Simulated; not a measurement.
HfS: a faulty run and its cure

The input below was meant for crystalline HfS, with PBE, plane waves and PAW.

```yaml
crystal:
  lattice:
    - [3.3851959966, 0.0, 0.0]
    - [-1.6925979983, 2.9316657298, 0.0]
    - [0.0, 0.0, 3.42923596]
  atoms:
    - { symbol: Hf, position: [0.0, 0.0, 0.0] }
    - { symbol: S, position: [0.6666666667, 0.3333333333, 0.5], spin: 2.0 }
basis:
  ecutwfc: 420
kpoints:
  mp_grid: { grid: [12, 12, 12] }
hamiltonian:
  xc: pbe
scf:
  occupations: { method: gaussian, width: 0.1 }
output:
  forces: true
  stress: true
  eigenvalues: true
  populations: true
magnetization:
  spin_polarized: false
```

Command:

```bash
dft run input.yaml --threads 1 --pin off --max-ram 2560MiB --backend cpu --events-out ev --progress --plain --runs-dir out
```

The program printed:

```text
Error: inconsistent input (magnetization.spin_polarized): false but per-atom `spin:`, `per_species`, `initial_magnetization`, `magnetic_field`, or `spin_locking` is set
```

Problem. What is the cause?
A. A cutoff meant in rydberg typed as eV
B. No spin polarisation on a magnet
C. An unconverged density accepted at the iteration limit
D. Starting moments without spin polarisation
E. Plain mixing at a large step in a long cell

Solution. D. Moments need two spin channels. The cure is the moments removed, as this run is meant to be without spin (a magnetic crystal would need spin polarisation switched on instead).

The change to the input:

```diff
 crystal:
   atoms:
-    - { symbol: S, position: [0.6666666667, 0.3333333333, 0.5], spin: 2.0 }
+    - { symbol: S, position: [0.66666667, 0.33333333, 0.5] }
-magnetization:
-  spin_polarized: false
```

The mended run converges, with a pressure of 2.25 GPa, no gap.

The mended run took 9.3 s on 1 thread of Intel(R) Xeon(R) Processor @ 2.70GHz, with other jobs on the host, peak memory 0.42 GiB.